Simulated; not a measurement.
A 2-atom cell of MgSe (F-43m) from a materials database, relaxed with r2SCAN. Space group F-43m (No. 216), cubic; a = 5.947 Å in the conventional setting, 26.29 Å³ an atom. Mg is surrounded by 4 Se at 2.58 Å; Se is surrounded by 4 Mg at 2.58 Å.

The axes x, y and z are those of this cell:
```yaml
crystal:
  lattice:
    - [0.00000, 2.97354, 2.97354]
    - [2.97354, 0.00000, 2.97354]
    - [2.97354, 2.97354, 0.00000]
  atoms:
    - { symbol: Mg, position: [0.00000, 0.00000, 0.00000] }
    - { symbol: Se, position: [0.25000, 0.25000, 0.25000] }
```

Unstrained: With PBE the gap is 2.647 eV and direct, at Γ. The r2SCAN gap is direct at Γ: 3.334 eV. The HSE06 gap is direct at Γ: 3.620 eV. Meshes: PBE 8×8×8, r2SCAN 8×8×8, HSE06 6×6×6. Strains are changes of length per length, and xy shears are angles. After each strain the atoms were relaxed again with r2SCAN within the symmetry that the strain leaves, so tilts or polar shifts that break it weren't tested; points keep the names that they have in the unstrained zone. The values are computed, spin-unpolarised, and not measurements.

(1) Estimate what uniaxial +1.87 % along x, other directions held does to the gap.

(2) One strain changed the r2SCAN stress by xx -3.07, yy -3.07, zz -3.07 GPa (compression positive) and the gap by -0.300 eV (PBE), -0.324 eV (r2SCAN), -0.328 eV (HSE06). Which kind of strain was it, and roughly how large?

(3) Estimate what xy shear, engineering strain (angle) +2.38 % does to the gap.

(4) Apply epitaxial -1.67 % in the xy plane, free normal strain +2.21 %. How far does the gap move, against the unstrained cell?

## Answers

(1) PBE: the gap goes from 2.647 to 2.548 eV (-0.099 eV); with r2SCAN the top three valence levels at Γ, degenerate before, become 2+1 from the top over 54 meV. r2SCAN: the gap goes from 3.334 to 3.228 eV (-0.106 eV). HSE06: the gap goes from 3.620 to 3.513 eV (-0.107 eV). The r2SCAN energy rises by 1.8 meV an atom.

(2) Isotropic +2.41 % on every length. The pattern of the stress gives the kind; the size needs the stiffness, so it is an estimate.

(3) PBE: the gap goes from 2.647 to 2.569 eV (-0.078 eV); with r2SCAN the top three valence levels at Γ, degenerate before, become 1+1+1 from the top over 146 meV. r2SCAN: the gap goes from 3.334 to 3.253 eV (-0.081 eV). HSE06: the gap goes from 3.620 to 3.539 eV (-0.081 eV). The r2SCAN energy rises by 1.2 meV an atom.

(4) PBE: the gap goes from 2.647 to 2.651 eV (+0.004 eV); with r2SCAN the top three valence levels at Γ, degenerate before, become 2+1 from the top over 119 meV. r2SCAN: the gap goes from 3.334 to 3.342 eV (+0.008 eV). HSE06: the gap goes from 3.620 to 3.628 eV (+0.008 eV). The r2SCAN energy rises by 2.3 meV an atom.

Spin-orbit coupling is left out.

The meshes of the hybrids are coarse, so their gaps aren't converged to the digits shown.

The splittings at Γ are without spin-orbit coupling, which regroups them where it is of like size or larger.

Wall-clock times with 2 atoms in the input: PBE single point (5 runs), 0.79 to 1.9 s each; r2SCAN single point (5 runs), 1.9 to 4.8 s each; HSE06 single point (5 runs), 21 to 32 s each. They ran on 4 threads of Arm Neoverse V2. Launch command: `dft run input.yaml --threads 4 --pin off --max-ram 4608MiB --backend cpu --events-out ev --progress --plain --runs-dir out`. Each time covers all that its run computed. The hosts were shared, so the times are rough. The program was a development build.
